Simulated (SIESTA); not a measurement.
# SiRu under changes of volume

One of the cells (12.399 Å³/atom); the others are scaled copies at fixed shape and fractional positions:

```xyz
2
Lattice="2.9161 0.0000 0.0000 0.0000 2.9161 0.0000 0.0000 0.0000 2.9161" Properties=species:S:1:pos:R:3 pbc="T T T"
Ru    0.0000    0.0000    0.0000
Si    1.4581    1.4581    1.4581
```

The cell comes from a database or a generator and needn't be the stable form of this composition.

- Program: SIESTA 5.4.2
- Functional: LDA
- Potentials or basis: PseudoDojo 0.4 standard (LDA files)
- Basis: DZP (energy shift 0.003 Ry; two zetas on semicore shells)
- Grid cutoff: 800 Ry
- Energy shift: 0.003 Ry
- k mesh: 9 × 9 × 9
- Occupations: fermi-dirac, width 0.05 eV
- Spin: no spin polarisation

```csv
volume (Å³/atom),energy over the lowest point (meV/atom),pressure (GPa)
11.655,?,?
11.903,8.11,8.4
12.151,0.00,2.2
12.399,0.83,-3.4
12.647,10.09,-8.6
12.895,26.90,-13.1
13.143,50.49,-17.2
```

**Question.** What does the run at 11.655 Å³/atom give?

**Answer.** Energy over the lowest point 26.56 meV/atom; pressure 15.6 GPa.

Worked out: A Birch-Murnaghan fit of order 3 (a polynomial in V^(-2/3)) to the other rows has its minimum at 12.25 Å³/atom with B0 = V·E''(V) = 280 GPa and B' = 3.6. It gives 26.31 meV/atom at 11.655 Å³/atom, against the run's 26.56, and -dE/dV = 15.2 GPa, against 15.6.

Energies are extrapolated to zero smearing.

Caveats: the basis of atomic orbitals isn't converged, which shifts pressures, moduli and gaps.

Cost: 7 timed runs behind this (LDA single point; inputs of 2 atoms) took 71 to 98 s of wall time each (median 89 s), on one thread of Arm Neoverse V1. Launch command of the longest: `siesta < SiRu.fdf > SiRu.out 2>&1`. The hosts were shared with other jobs, which can slow a run.
